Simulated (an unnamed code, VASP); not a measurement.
## CdO (Monteponite) in VASP and in the unnamed code

```
Cd O
1.0
     0.00000    2.34950    2.34950
     2.34950    0.00000    2.34950
     2.34950    2.34950    0.00000
Cd O
1 1
Direct
  0.00000 0.00000 0.00000
  0.50000 0.50000 0.50000
```

Alike in both runs: task band structure; functional HF; k mesh 5 × 5 × 5; occupations fermi-dirac, width 0.05 eV; no spin polarisation.

```csv
,VASP,unnamed code
version,VASP 6.6.1,unnamed code
potentials or method,"VASP PAW PBE potentials, release 64 (Cd, O)",unnamed-code PAW
plane-wave cutoff (eV),520,420
valence electrons in the cell,18,26
```

|  | VASP | unnamed code | unnamed code less VASP |
| --- | --- | --- | --- |
| gap on the k mesh at the Fermi level (eV) | 9.24 | 9.35 | +0.110 |
| least direct gap on the mesh (eV) | 10.58 | 10.71 | +0.125 |
| gap along the band path (eV) | 9.12 | 9.22 | +0.096 |
| pressure (GPa) | 5.7 | 3.9 | -1.76 |

The two sets of potentials don't hold the same shells in valence.

Caveats: the k mesh is coarse (spacing up to 0.46 Å⁻¹), so the values aren't converged, least of all with exact exchange; the PAW data sets were made with another functional, which shifts forces and pressure a little (VASP); the mesh misses the band edges, which the band path finds closer together (VASP); the k mesh misses the band edges, so the gap on the mesh is wider than the one along the path (unnamed code); the pressure holds a Pulay correction of +1.4 GPa for the finite cutoff (unnamed code); the PAW data sets come from PBE, with cores solved anew for the run's functional, which leaves a small shift of forces and pressure (unnamed code); the thresholds are loose for stress (unnamed code).

Run times:

- unnamed code: 46 s of wall time on 2 threads of an AMD EPYC 9R14 (Zen 4), started by `dft run input.yaml --threads 2 --pin off --max-ram 5632MiB --backend cpu --events-out ev --progress --plain --runs-dir out`.

Each time is that of a single run on a shared host, so it is rough. A time includes anything else that the run computed. The unnamed code was a development build.
